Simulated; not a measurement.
Clean, relaxed (100) surface of GaN, space group P6_3mc (No. 186), its top face bare, its bottom face closed with H (top face towards +c; held atoms: 1, 2, 3, 4, 5, 6, 7, 8):

```xyz
28
Lattice="6.3931 0.0000 0.0000 0.0000 5.2086 0.0000 0.0000 0.0000 23.9232" Properties=species:S:1:pos:R:3 pbc="T T T"
Ga    3.1966    0.0042    9.4638
Ga    0.0000    0.0042    9.4638
N     3.1966    3.2511    9.4638
N     0.0000    3.2511    9.4638
Ga    4.7948    2.6085   10.3866
Ga    1.5983    2.6085   10.3866
N     4.7948    0.6468   10.3866
N     1.5983    0.6468   10.3866
Ga    4.7948    0.0482   12.2479
Ga    1.5983    0.0482   12.2479
N     4.7948    3.2781   12.2195
N     1.5983    3.2781   12.2195
Ga    0.0000    2.6104   13.1154
Ga    3.1966    2.6104   13.1154
N     0.0000    0.6606   13.1748
N     3.1966    0.6606   13.1748
Ga    0.0000    0.0475   15.1136
Ga    3.1966    0.0475   15.1136
N     0.0000    3.2966   15.0204
N     3.1966    3.2966   15.0204
Ga    1.5983    2.4620   15.6641
Ga    4.7948    2.4620   15.6641
N     1.5983    0.6592   15.9432
N     4.7948    0.6592   15.9432
H     3.1966    0.5016    7.9641
H     0.0000    0.5016    7.9641
H     3.1966    2.8984    8.5024
H     0.0000    2.8984    8.5024
```

Computed with an electronic-structure code, DFT PBE+D3(BJ), scalar-relativistic, plane waves, PAW. Cutoff 420 eV; k points 3×3×1 on the computed 30-atom cell (Γ-centred); Gaussian smearing, width 0.05 eV; no spin polarisation. A dipole correction removes the field between periodic images along c.

HF is put on the top face, one molecule per 33.3 Å², and relaxed from 2 starts; the cell is lengthened along c to keep the vacuum. E_ads is per molecule, from the clean relaxed slab and the free relaxed molecule; negative means bound; no zero-point or thermal terms, forces under 0.04 eV/Å, and the free molecule is spin-polarised where open-shell. Heights count from the highest slab atom. Δp counts per cell along +c.

| start | E_ads (eV) | molecule | lowest atom's height (Å) | shortest contact | Δp (e·Å) |
| --- | --- | --- | --- | --- | --- |
| random tilt, lowest atom H over a bridge N-N site | -2.79 | splits into F + H | 0.94 | H–N 1.03 Å | -0.205 |
| flat, lowest atom F over a top N site | -2.79 | splits into F + H | 0.94 | H–N 1.03 Å | -0.208 |

Each end is the local minimum that its start leads to. The pieces were run without spin polarisation.

Wall times, where recorded: PBE+D3(BJ) cell relaxation (4 atoms), 4.7 s on 8 threads; PBE+D3(BJ) single point (3 runs, 2 to 30 atoms), 2.5 to 24 s each on 4 threads; PBE+D3(BJ) relaxation (4 runs, 2 to 30 atoms), 37 s to 11 min each on 1 to 4 threads. They ran on various AMD EPYC, Arm Neoverse and Intel Xeon processors (where recorded). Launch command of the longest: `dft run input.yaml --threads 4 --pin off --max-ram 10240MiB --backend cpu --events-out ev --progress --plain --runs-dir out`. This isn't a like-for-like benchmark. Some hosts were shared with other jobs. The program was a development build.
